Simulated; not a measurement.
An input for the program (Sc2C):

Contents of input.yaml:

```yaml
crystal:
  lattice:
    - [3.3328371529, 0.0, 0.0]
    - [-1.6664185764, 2.8863216411, 0.0]
    - [0.0, 0.0, 5.64986816]
  atoms:
    - { symbol: Sc, spin: 0.53, spin_axis: [-0.302, -0.352, -0.256], position_ang: [0.0, 1.924214427, 1.595728028] }
    - { symbol: Sc, spin: 0.1, spin_axis: [0.025, 0.096, -0.01], position_ang: [1.666418577, 0.962107214, 4.054140132] }
    - { symbol: C, position_ang: [0.0, 0.0, 2.82493408] }
hamiltonian:
  xc: pbe
  pseudopotentials: { kind: paw, accuracy: stringent }
  dispersion: d3bj
magnetization:
  noncollinear: true
  spin_orbit: false
kpoints:
  mp_grid: { grid: [7, 7, 4] }
scf:
  occupations: { method: fermi_dirac, width: 0.025 }
phonons:
  method: dfpt
```

Potentials or basis: SSSP precision PAW.

Run with:

```sh
$ dft run input.yaml --threads 2 --pin off --max-ram 5120MiB --backend cpu --events-out ev --progress --plain --runs-dir out
```

**Question.** Does this run start?

**Answer.** The run stopped without a result. It printed:

Output:

```text
Error: phonons.method: dfpt with magnetization.noncollinear: true (seeded moments / magnetic spinor_matrix: blocks outside magnetic_configurations: / constraints / a magnetic field) — the response of a non-collinear magnetisation is not built; use a collinear deck, or method: fd, without the keys that are dfpt's alone (phonons.method's entry in the input reference names them)
```

The PBE+D3(BJ) phonon run behind this lasted 0.02 s of wall time on 2 threads of Intel Xeon Platinum 8488C (Sapphire Rapids). The host was shared with other jobs. The program was a development build.
